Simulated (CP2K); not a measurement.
## Ta2O5 in CP2K: the effect of pseudo set

Ta2O5:

```
CELL_PARAMETERS angstrom
3.84141 0.00000 0.00000
0.00000 3.86272 0.00000
-1.81894 0.00000 6.52896
ATOMIC_POSITIONS crystal
Ta 0.35047 0.00000 0.20869
Ta 0.64953 0.00000 0.79131
O 0.50000 0.00000 0.50000
O 0.81024 0.00000 0.12938
O 0.18976 0.00000 0.87062
O 0.33788 0.50000 0.20167
O 0.66212 0.50000 0.79833
```

The cell comes from a database or a generator and needn't be the stable form of this composition.

Alike in all runs:

- Program: CP2K 2026.2
- Task: single point
- Functional: PBE
- Density cutoff: 8163 eV
- k mesh: 6 × 5 × 3
- Occupations: fermi-dirac, width 0.05 eV
- Spin: no spin polarisation

One run gave: gap on the mesh 2.16 eV; pressure -2.2 GPa; largest force 0.21 eV/Å. Which pseudo set did it use?
A. BLYP
B. PBE
C. SCAN
D. PBE0
E. PADE

C.

```tsv
pseudo set	gap on the mesh (eV)	pressure (GPa)	largest force (eV/Å)
PBE	2.25	-0.3	0.08
PADE	2.66	-13.6	0.31
BLYP	2.26	-0.5	0.08
SCAN	2.16	-2.2	0.21
PBE0	2.23	-0.2	0.08
```

Caveats: spin-orbit coupling is left out, which moves the levels of the heavy elements; an odd mesh through Γ misses points on the zone boundary, where band edges often lie; the basis of atomic orbitals isn't converged, which shifts pressures, moduli and gaps; the potentials were made for another functional, which shifts forces and pressure (some runs).

Timing: 5 timed runs behind this (PBE single point; inputs of 7 atoms) took 72 to 73 s of wall time each (median 72 s), on one thread of Arm Neoverse V1. Launch command: `OMP_NUM_THREADS=1 cp2k.psmp -i ta2o5_scf.inp -o ta2o5_scf.out`. The hosts were shared with other jobs, which can slow a run.
